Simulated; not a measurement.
Space group Pm-3m (No. 221). a = 3.866 Å, b = 3.866 Å, c = 3.866 Å, α = 90.00°, β = 90.00°, γ = 90.00°
```json
{"atom": "Nb", "site": "1a", "symmetry": "m-3m", "x": "0.0000", "y": "0.0000", "z": "0.0000"}
{"atom": "Rh", "site": "3c", "symmetry": "4/mm.m", "x": "0.0000", "y": "0.5000", "z": "0.5000"}
```

Equation of state of this NbRh₃ structure (not necessarily the ground state), with shape and atoms relaxed at each volume where symmetry leaves them free. It has no gap at any of these volumes. Level of theory: DFT r2SCAN, scalar-relativistic, plane waves, PAW.

Settings: cutoff 500 eV, Γ-centred mesh 12×12×12 on the computed 4-atom cell, Gaussian smearing of 0.10 eV; no spin polarisation.

| V (Å³/atom) | E − E(largest V) (meV/atom) | P (GPa) |
| --- | --- | --- |
| 13.584 | 9.81 | 19.55 |
| 14.017 | -28.24 | 8.91 |
| 14.451 | -39.87 | -0.03 |
| 14.884 | -29.27 | -7.56 |
| 15.318 | 0.00 | -13.87 |

Q: Fit a third-order Birch–Murnaghan equation to E(V).

A: V0 = 14.45 Å³/atom, B0 = 273 GPa, B0' = 4.8.

Cost: 5 runs of about 2.2 core-minutes in all, on Intel Xeon Platinum 8559C (Emerald Rapids) (shared hosts).